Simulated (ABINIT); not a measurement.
**AlAs: equation of state with LDA-Teter**

AlAs:

```
CELL_PARAMETERS angstrom
0.00000 2.83040 2.83040
2.83040 0.00000 2.83040
2.83040 2.83040 0.00000
ATOMIC_POSITIONS crystal
As 0.75000 0.75000 0.75000
Al 0.00000 0.00000 0.00000
```

```yaml
Program: ABINIT 10.8.3 (patched build)
Task: equation of state
Functional: LDA-Teter
Potentials_or_basis: JTH PAW LDA v2.0 sp
Cutoff: 544 eV
k_mesh: 8 × 8 × 8
Occupations: fermi-dirac, width 0.05 eV
Spin: no spin polarisation
Fine-grid_cutoff: 1088.46 eV
```

| Quantity | Value |
| --- | --- |
| Equilibrium volume | 22.36 Å³/atom |
| Bulk modulus | 76 GPa |
| Pressure derivative of the bulk modulus | 4.3 |

Energy against volume, from the lowest point:
| volume (Å³/atom) | energy (meV/atom) |
| --- | --- |
| 21.314 | 12.26 |
| 21.768 | 3.63 |
| 22.221 | 0.00 |
| 22.675 | 0.85 |
| 23.128 | 5.74 |
| 23.582 | 14.24 |
| 24.035 | 25.99 |

Run time: 46 s on 1 thread of Arm Neoverse V1, with other jobs on the host, peak memory 0.12 GiB.

Caveat: pressures at fixed basis lie under the slope of the energies; this set keeps more shells in the core, which shifts pressures and gaps. Zero-point motion and thermal expansion aren't in these numbers.
